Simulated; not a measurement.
**LaCo2P2 (I4/mmm): magnetic orders compared**

The task here is to estimate one member of a computed series from the others.

Computed with an electronic-structure code (DFT r²SCAN, scalar-relativistic, plane waves, PAW, unless a step's input says otherwise).

## Starting point

Symmetry: I4/mmm, No. 139, tetragonal system. The conventional cell has a = 3.802 Å, b = 3.802 Å, c = 11.019 Å, α = 90.00°, β = 90.00°, γ = 90.00°. La (site symmetry 4/mmm) has 8 P at 3.15 Å and 8 Co at 3.35 Å as nearest neighbours. Co (site symmetry -4m2) is surrounded by 4 P at 2.20 Å. P (site symmetry 4mm) has 4 Co at 2.20 Å and 4 La at 3.15 Å as nearest neighbours.

Structure file:

```xyz
5
Lattice="-1.9010 1.9010 5.5097 1.9010 -1.9010 5.5097 1.9010 1.9010 -5.5097" Properties=species:S:1:pos:R:3 pbc="T T T"
La    0.0000    0.0000    0.0000
Co    0.0000    1.9010    2.7548
Co    1.9010    0.0000    2.7548
P     0.0000    0.0000    3.8609
P     0.0000    0.0000    7.1584
```

This cell comes from an earlier session at r²SCAN: 15.929 Å³/atom at 0.04 GPa, on a 14×14×14 mesh.

The first run:

Input file input.yaml:

```yaml
crystal:
  lattice:
    - [-1.9010472637, 1.9010472637, 5.5096546743]
    - [1.9010472637, -1.9010472637, 5.5096546743]
    - [1.9010472637, 1.9010472637, -5.5096546743]
  atoms:
    - { symbol: La, position: [0.0, 0.0, 0.0] }
    - { symbol: Co, position: [0.75, 0.25, 0.5], spin: 1.5 }
    - { symbol: Co, position: [0.25, 0.75, 0.5], spin: -1.5 }
    - { symbol: P, position: [0.3503762425, 0.3503762425, 0.0] }
    - { symbol: P, position: [0.6496237575, 0.6496237575, 0.0] }
basis:
  ecutwfc: 500
  ecutrho_ratio: 4
kpoints:
  mp_grid: { grid: [14, 14, 14] }
hamiltonian:
  xc: r2scan
scf:
  occupations: { method: gaussian, width: 0.05 }
  lower_state_search: "off"
output:
  forces: true
  stress: true
  eigenvalues: true
  populations: true
magnetization:
  spin_polarized: true
```

On the command line:

```console
dft run input.yaml --threads 4 --pin off --max-ram 10240MiB --backend cpu --events-out ev --progress --plain --runs-dir out
```

Among the steps run: Antiferromagnetic, in the cell as typed; Ferromagnetic, larger cell; Antiferromagnetic, propagation vector (1, 1, 1); No spin polarisation.

One of the session's tables, all rows but one given; the rest of the session is left out.

It belongs to the step «The orders side by side». 

| order | above the lowest (meV/atom) | largest moment (μB) | pressure (GPa) |
| --- | --- | --- | --- |
| ferromagnetic | 0.0 | 0.67 | 0.0 |
| antiferromagnetic, in the cell as typed | 44.0 | 0.20 | -1.0 |
| antiferromagnetic, propagation vector (1, 1, 1) | ? | ? | ? |
| no spin polarisation | 44.4 | 0.00 | -1.2 |

**Question.** Estimate the row for antiferromagnetic, propagation vector (1, 1, 1).

As computed: above the lowest (meV/atom): 42.6; largest moment (μB): 0.20; pressure (GPa): -0.9. In the column «above the lowest (meV/atom)» it lies between ferromagnetic (0.0) and antiferromagnetic, in the cell as typed (44.0).

The first row is the run of the earlier session that started with parallel moments (-3610.2335 eV/atom).

Limits of these values: Only these orders were tried, at zero temperature; the one found in experiment may not be among them. Warnings in the runs' records: stability check not made.

Wall times, where recorded: r2SCAN single point (4 runs, 5 to 10 atoms), 23 s to 4.5 min each; r2SCAN fixed-volume relaxation (5 atoms), 3.1 min. They ran on 4 threads of Arm Neoverse V2. The times give a sense of scale, and aren't a controlled comparison. The hosts were shared, so the times are rough. The program was a development build.
